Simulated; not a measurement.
Crystal: CuO.

```
CELL_PARAMETERS angstrom
4.16094 0.00000 0.00000
0.00000 4.16094 0.00000
0.00000 0.00000 3.88764
ATOMIC_POSITIONS crystal
Cu 0.50000 0.00000 0.50000
Cu 0.00000 0.50000 0.50000
Cu 0.00000 0.00000 0.00000
O 0.00000 0.00000 0.50000
O 0.50000 0.00000 0.00000
O 0.00000 0.50000 0.00000
```

Measurements of this composition are mostly on another form, of space group No. 15.

* Program: an electronic-structure code
* Task: relaxation of cell and atoms
* Functional: PBEsol
* Potentials or basis: built-in PAW
* Cutoff: 420 eV (not typed: the program's choice for these potentials)
* k mesh: 7 × 7 × 7
* Occupations: fermi-dirac, width 0.05 eV
* Spin: no spin polarisation

At the start: volume 11.22 Å³/atom.

Task: How do energy, volume and symmetry change on relaxing?

Result: It ends after 8 steps and the volume is 10.81 Å³/atom (-3.6 %); space group P4/mmm (No. 123, to 0.05 Å).

The path:
```csv
step,energy change (eV),largest force (eV/Å),volume (Å³)
1,0.0000,0.0000,67.31
2,-0.0351,0.0000,66.16
3,-0.0522,0.0000,64.88
4,-0.0518,0.0000,64.96
5,-0.0518,0.0000,64.98
6,-0.0431,0.0000,64.98
7,-0.0435,0.0000,64.88
8,-0.0432,0.0000,64.88
```

Final structure:
```
Cu O
1.0
     4.11054    0.00000    0.00000
     0.00000    4.11054    0.00000
     0.00000    0.00000    3.84006
Cu O
3 3
Direct
  0.50000 0.00000 0.50000
  0.00000 0.50000 0.50000
  0.00000 0.00000 0.00000
  0.00000 0.00000 0.50000
  0.50000 0.00000 0.00000
  0.00000 0.50000 0.00000
```

Caveat: the plane-wave basis is chosen anew once the cell has moved, so the energies of steps on either side of that aren't comparable; the pressure holds a Pulay correction of +0.7 GPa for the finite cutoff; an odd number of electrons without spin polarisation forces a metal; a magnetic or distorted state may lie lower; the run has no spin polarisation; the PAW data sets come from PBE, with cores solved anew for the run's functional, which leaves a small shift of forces and pressure.

A run of the PBEsol cell relaxation behind this (6 atoms in its input) took 75 s (wall time) on one thread of Intel Xeon at 2.3 GHz, with a peak memory of 0.45 GiB. The command was `dft run input.yaml --threads 1 --pin off --max-ram 3584MiB --backend cpu --events-out ev --progress --plain --runs-dir out`. The host was shared, and the program was a development build.
